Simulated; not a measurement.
Which way does BeF2 + PbI2 ⇌ BeI2 + PbF2 run?

Plane-wave DFT with scalar-relativistic PAW potentials, cutoff 420 eV, Γ-centred meshes chosen by cell and gap, Gaussian smearing with energies taken to zero width. Every cell was relaxed (cell and atoms) in a run of its own, within the symmetry of its start. Functional: PBE.

Total energies hold large constants for each element; a whole number of eV per atom of each element is taken off below, which cancels in a balanced reaction.

```csv
compound,lowest structure computed,structures tried,V (Å³/atom),gap on mesh (eV),"E (eV per formula unit, common shift removed)"
BeF2,P6_222,5,12.58,8.10,-8.7043
PbI2,R-3m,7,48.63,2.44,-2.2515
BeI2,Ibam,4,45.50,4.23,-1.3284
PbF2,Fm-3m,4,18.00,4.42,-6.7117
```

Q: Work out the reaction energy at 0 K.

A: ΔE = E(BeI2) + E(PbF2) − E(BeF2) − E(PbI2) = 2.916 eV, or 281 kJ per mole of reaction (486 meV/atom). The left side is lower: Be takes F and Pb takes I. Pauling's electronegativities (Be 1.57, Pb 1.87; F 3.98, I 2.66) would pair Be with F, the most ionic bond; the result follows that. All four are computed as solids; where they are solids at ordinary conditions entropy changes little. A lower structure that wasn't tried would shift the value, and mixed crystals may lie lower than either side. This functional puts PbI2 lowest in R-3m, which isn't its usual phase at room temperature.

Spin-orbit coupling is left out, which matters for the bands of heavy elements. An odd mesh misses points on the zone edge, so a gap read on it can be too wide. Each cell of BeI2, PbI2 holds layers, chains or molecules, and where no dispersion correction was added their binding is poorly described. For Tl, Pb and Bi spin-orbit coupling shifts energies too.

Run times: 4 timed runs behind this (PBE cell relaxation; inputs of 3 to 9 atoms) needed 11 s to 3.1 min of wall time each, on one thread of various Arm Neoverse and Intel Xeon processors. Launch command: `dft run input.yaml --threads 1 --pin off --max-ram 2560MiB --backend cpu --events-out ev --progress --plain --runs-dir out`. The hosts were shared with other jobs. The program was a development build.
